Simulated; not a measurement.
Below is a relaxed structure of FeCo₃. It was relaxed at this level from a Materials Project cell.

Level of theory: DFT PBE, scalar-relativistic, plane waves, PAW. Cutoff 420 eV, Γ-centred mesh, Gaussian smearing, collinear spin.

```xyz
4
Lattice="3.5439 0.0000 0.0000 0.0000 3.5439 0.0000 0.0000 0.0000 3.5439" Properties=species:S:1:pos:R:3 pbc="T T T"
Fe    0.0000    0.0000    0.0000
Co    1.7720    1.7720    0.0000
Co    1.7720    0.0000    1.7720
Co    0.0000    1.7720    1.7720
```

Formation energies are uncorrected and refer to the elements' standard structures at the same level.

Problem. Find its symmetry and describe it.

Solution. Pm-3m (No. 221), the Cu3Au (L1_2) type. Conventional cell: a = 3.544 Å. Around Fe lie 12 Co at 2.51 Å; around Co lie 4 Fe at 2.51 Å and 8 Co at 2.51 Å.

Problem. What is its formation energy per atom?

Solution. +0.01 eV/atom. The formation energy is too near zero to say whether this cell lies below the elements.

Problem. Is it a metal?

Solution. Yes, bands cross the Fermi level on the 14×14×14 mesh.

Problem. Which magnetic moments does it keep?

Solution. 1.85 μB per atom net, the space between the atoms included; by site: Fe 2.6; Co 1.7 (×3) μB.

The last run used collinear spin, a 14×14×14 mesh for its 4-atom cell and Gaussian smearing of 0.10 eV. The k mesh leaves some 4 meV/atom of noise in the energy of each metallic cell. The magnetic state reached may not be the lowest. Symmetry constrained the relaxation, so the result can be a saddle point.

Wall times with 4 atoms in the input, where recorded: PBE single point, 7.5 s; PBE cell relaxation, 2.7 min. They ran on one thread of Arm Neoverse V2. Launch command: `dft run input.yaml --threads 1 --pin off --max-ram 2560MiB --backend cpu --events-out ev --progress --plain --runs-dir out`. This isn't a like-for-like benchmark. The hosts were shared with other jobs. The program was a development build.
